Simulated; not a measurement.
The system is TiNb.

```
Nb Ti
1.0
     1.64100   -2.31805    0.00000
     1.64100    2.31805    0.00000
     0.00000    0.00000    4.64595
Nb Ti
1 1
Direct
  0.00000 0.00000 0.00000
  0.50000 0.50000 0.50000
```

The cell comes from a database or a generator and needn't be the stable form of this composition.

* Program: an electronic-structure code
* Task: relaxation of cell and atoms
* Functional: PBEsol
* Potentials or basis: built-in PAW
* Cutoff: 420 eV (not typed: the program's choice for these potentials)
* k mesh: 10 × 10 × 6
* Occupations: fermi-dirac, width 0.05 eV
* Spin: no spin polarisation

At the start: volume 17.67 Å³/atom.

**Question.** How do energy, volume and symmetry change on relaxing?

**Answer.** It ends after 5 steps and the volume is 16.92 Å³/atom (-4.3 %); space group Cmmm (No. 65, to 0.05 Å).

The path:
```
step  energy change (eV)  largest force (eV/Å)  volume (Å³)
   1              0.0000                0.0000        35.35
   2             -0.0290                0.0000        33.98
   3             -0.0293                0.0000        33.85
   4             -0.0293                0.0000        33.84
   5             -0.0291                0.0000        33.84
```

Final structure:
```
Nb Ti
1.0
     1.60339   -2.29410    0.00000
     1.60339    2.29410    0.00000
     0.00000    0.00000    4.60020
Nb Ti
1 1
Cartesian
  0.0000 0.0000 0.0000
  1.6034 0.0000 2.3001
```

Caveat: the plane-wave basis is chosen anew once the cell has moved, so the energies of steps on either side of that aren't comparable; the PAW data sets come from PBE, with cores solved anew for the run's functional, which leaves a small shift of forces and pressure.

Time and hardware: the PBEsol cell relaxation behind this (2 atoms in its input) took 43 s of wall time on 2 threads of AMD EPYC (Zen 3), with a peak memory of 0.42 GiB. Command: `dft run input.yaml --threads 2 --pin off --max-ram 5632MiB --backend cpu --events-out ev --progress --plain --runs-dir out`. The host was shared, and the program was a development build.
